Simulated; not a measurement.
# How far is PAW off for CdAu?

```
CELL_PARAMETERS angstrom
3.34000 0.00000 0.00000
0.00000 3.34000 0.00000
0.00000 0.00000 3.34000
ATOMIC_POSITIONS crystal
Cd 0.50000 0.50000 0.50000
Au 0.00000 0.00000 0.00000
```

Atom numbers follow the list: Cd1, Au2.

The cell is a measured one (Crystallography Open Database entry 9008803); the temperature and pressure of the measurement aren't taken into account, and nothing was relaxed. It was measured hot, at 673 K.

No spin–orbit coupling, which matters for the heavy atoms here.

Levels of theory: DFT, LDA, PAW with the program's default frozen-core files, scalar-relativistic; DFT, LDA, all-electron LAPW, scalar-relativistic.

For PAW: a Γ-centred 10×10×10 k mesh, Fermi–Dirac smearing of 0.03 eV, cutoff 420 eV, no spin polarisation; the PAW files were made with PBE, and the program remakes their frozen cores for this functional. LAPW targets a basis error of 0.5 meV/atom. The runs share mesh, smearing and spin set-up. Plane-wave (PAW) pressures include the program's estimate of the Pulay term.

Stress and pressure are positive in compression.

Levels count from the Fermi level.

PAW results:

```json
{"quantity": "pressure (GPa)", "PAW": "-6.24"}
{"quantity": "highest filled level at M (eV)", "PAW": "-1.602"}
{"quantity": "lowest empty level at M (eV)", "PAW": "0.395"}
{"quantity": "highest filled level at Γ (eV)", "PAW": "-3.574"}
{"quantity": "lowest empty level at Γ (eV)", "PAW": "4.731"}
{"quantity": "highest filled level at R (eV)", "PAW": "-3.138"}
{"quantity": "lowest empty level at R (eV)", "PAW": "1.803"}
```

**Question.** What does LAPW (all electrons) give for the same quantities?

**Answer.** 
```csv
quantity,LAPW
pressure (GPa),-6.23
highest filled level at M (eV),-1.603
lowest empty level at M (eV),0.396
highest filled level at Γ (eV),-3.573
lowest empty level at Γ (eV),4.729
highest filled level at R (eV),-3.138
lowest empty level at R (eV),1.798
```

Run times: of two timed runs behind this (inputs of 2 atoms), the shorter took 4.4 s of wall time and the longer 23 s, on one thread of Arm Neoverse V2. Launch command: `dft run input.yaml --threads 1 --pin off --max-ram 2048MiB --backend cpu --events-out ev --progress --plain --runs-dir out`. The hosts were shared, so the times are rough. The program was a development build.
